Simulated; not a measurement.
Input and output of a single-point calculation on GeSe2 from a database of computed structures (a PAW code, DDH-PBE0). The cell was relaxed beforehand with r2SCAN.

```yaml
crystal:
  lattice:
    - [-2.9790478154, 2.9790478154, 4.7701182748]
    - [2.9790478154, -2.9790478154, 4.7701182748]
    - [2.9790478154, 2.9790478154, -4.7701182748]
  atoms:
    - { symbol: Ge, position: [0.75, 0.25, 0.5] }
    - { symbol: Ge, position: [0.0, 0.0, 0.0] }
    - { symbol: Se, position: [0.6386408868, 0.625, 0.5136408868] }
    - { symbol: Se, position: [0.375, 0.8886408868, 0.0136408868] }
    - { symbol: Se, position: [0.875, 0.3613591132, 0.9863591132] }
    - { symbol: Se, position: [0.1113591132, 0.125, 0.4863591132] }
  host: atoms
kpoints:
  mp_grid: { grid: [4, 4, 4] }
  band_path:
    path:
      - [0.0, 0.0, 0.0]
      - [0.0, 0.0, 0.5]
      - [0.25, 0.25, 0.25]
      - [0.0, 0.5, 0.0]
      - [0.5, 0.5, -0.5]
      - [0.3475071946, 0.6524928054, -0.3475071946]
      - [-0.3475071946, 0.3475071946, 0.3475071946]
      - [-0.1950143893, 0.1950143893, 0.5]
      - [0.5, 0.5, -0.1950143893]
      - [0.463542, 0.463542, -0.463542]
    npoints: 1
hamiltonian:
  xc:
    exchange: pbe
    correlation: pbe
    exx: { coeff: inverse_dielectric }
scf:
  occupations: { method: fixed }
  n_extra_bands: 5
output:
  forces: true
  stress: true
  eigenvalues: true
  write_density: true
  write_potential: true
  elf: true
  volumetric_format: npy
```

The output follows, shortened, with numbered blanks.
```
scf.n_extra_bands = 5 over 46 filled bands (N_el = 92.0): the run solves 51 bands
Functional definition: unnamed
[1]
Crystal: 6 atoms, lattice volume = 169.334 Å³
Basis set: ecut = 420 eV, 3315 PW (Γ)
[2]
hybrid outer 1: dexx = +7.770e-3 eV, tail = 4.14e-5 eV
hybrid outer 2: dexx = +2.850e-7 eV, tail = 7.76e-9 eV, Δε = 1.68e-3 eV, ΔF = 3.14e-3 eV/Å
hybrid SCF converged: 2 outer / 11 inner (+3 warm-up)
Free energy (F): -30471.886198 eV
[3]
--- Forces (eV/Å), atoms counted from 1 ---
[4]
--- Stress (GPa, compression-positive) ---
        0.878641       0.000000       0.000000
        0.000000       0.878641       0.000000
        0.000000       0.000000       0.741146
  P = ⅓ Tr σ = 0.8328 GPa (8.328 kbar)
--- Band table (eV; the first three rows and the last of 13) ---
[5]
```

The rows of the band table are 0: (0, 0, 0) = Γ, 1: (0, 0, 1/4), 2: (0, 0, -1/2) = X, 12: (-1/2, -1/2, -1/2) = M.

**Question.** Give the withheld lines. They hold the forces, ε∞ and the exchange fraction, the Fermi energy and the band table, the symmetry found.

**Answer.**
```
[1]
ε∞ on k-mesh 4×4×4 of a primitive cell: xx 7.0495, yy 7.0495, zz 7.5198; 3/Tr ε∞, of that cell with its empty space = 0.13876787941309737
[2]
Symmetry: 8 space group operations
Space group: I-42d (ITA 122)
[3]
Fermi energy:    4.960567 eV
[4]
  atom   1  Ge      0.00000      0.00000      0.00000
  atom   2  Ge      0.00000      0.00000      0.00000
  atom   3  Se      0.00000    -0.08645      0.00000
  atom   4  Se    -0.08645      0.00000      0.00000
  atom   5  Se      0.08645      0.00000      0.00000
  atom   6  Se      0.00000      0.08645      0.00000
[5]
  k-point 0: bands = […, 3.0430, 3.0702, 3.0702, 4.5787, 4.5787, 4.9606, 7.6490, 8.3770, 8.4718, 10.4080, …]
  k-point 1: bands = […, 2.9475, 3.2320, 3.5144, 4.0424, 4.3336, 4.4130, 8.2227, 8.4020, 9.4031, 10.1824, …]
  k-point 2: bands = […, 2.8455, 2.8455, 4.0192, 4.0192, 4.6287, 4.6287, 7.7999, 7.7999, 9.6838, 9.6838, …]
  k-point 12: bands = […, 2.7949, 2.7949, 2.9163, 2.9163, 4.4544, 4.4544, 7.5083, 7.5083, 8.8217, 8.8217, …]
```
The trailing digits, and the zero of the energies, depend on the potentials and thresholds.

DDH-PBE0 gives an indirect gap of 2.53 eV, from Γ to Γ–M (0.93 of the way from Γ); the least direct gap is 2.69 eV at Γ. The fraction of exact exchange came out as 0.139. With the atoms held, the mean pressure is +0.8 GPa (compression positive). The stress of a hybrid is loosely converged here. The largest force is 0.09 eV/Å.

Command: `dft run input.yaml --threads 4 --pin off --max-ram 5529MiB --backend cpu --events-out ev --progress --plain --runs-dir out`. It took 7.7 min on 4 threads of Arm Neoverse N1, on a shared host; peak host memory 3.1 GiB.

The values are computed, spin-unpolarised, and not measurements.

The runs are scalar-relativistic, without spin-orbit coupling.

The meshes of the hybrids are coarse, so their gaps aren't converged to the digits shown.
